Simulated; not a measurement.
## HfC under changes of volume

One of the cells (12.587 Å³/atom); the others are scaled copies at fixed shape and fractional positions:

```
CELL_PARAMETERS angstrom
3.34287 0.00000 0.00000
-1.67143 2.89501 0.00000
0.00000 0.00000 5.20271
ATOMIC_POSITIONS crystal
Hf 0.33333 0.66667 0.25000
Hf 0.66667 0.33333 0.75000
C 0.00000 0.00000 0.50000
C 0.00000 0.00000 0.00000
```

The cell comes from a database or a generator and needn't be the stable form of this composition.

```yaml
Program: an electronic-structure code
Functional: r2SCAN
Potentials_or_basis: all-electron LAPW, scalar-relativistic
Cutoff: 278 eV (chosen from the basis error)
Basis_error_allowed: 0.002 eV/atom
k_mesh: 9 × 9 × 5
Occupations: fermi-dirac, width 0.05 eV
Spin: no spin polarisation
```

```tsv
volume (Å³/atom)	energy over the lowest point (meV/atom)	pressure (GPa)
11.832	24.15	13.6
12.084	?	?
12.336	0.00	2.2
12.587	0.47	-2.7
12.839	8.25	-7.1
13.091	22.62	-11.1
13.343	42.96	-14.7
```

Task: What does the run at 12.084 Å³/atom give?

Result: Energy over the lowest point 7.61 meV/atom; pressure 7.6 GPa.

Worked out: A Birch-Murnaghan fit of order 3 (a polynomial in V^(-2/3)) to the other rows has its minimum at 12.44 Å³/atom with B0 = V·E''(V) = 243 GPa and B' = 4.0 at fixed shape and positions, which overstates the stiffness. It gives 7.59 meV/atom at 12.084 Å³/atom, against the run's 7.61, and -dE/dV = 7.6 GPa, against 7.6.

Energies are extrapolated to zero smearing.

Run times: 7 timed runs behind this (r2SCAN single point; inputs of 4 atoms) needed 16 to 17 s of wall time each (median 17 s), on 2 threads of AMD EPYC 7R13 (Zen 3). Launch command: `dft run input.yaml --threads 2 --pin off --max-ram 8192MiB --backend cpu --events-out ev --progress --plain --runs-dir out`. The hosts were shared with other jobs. The program was a development build.
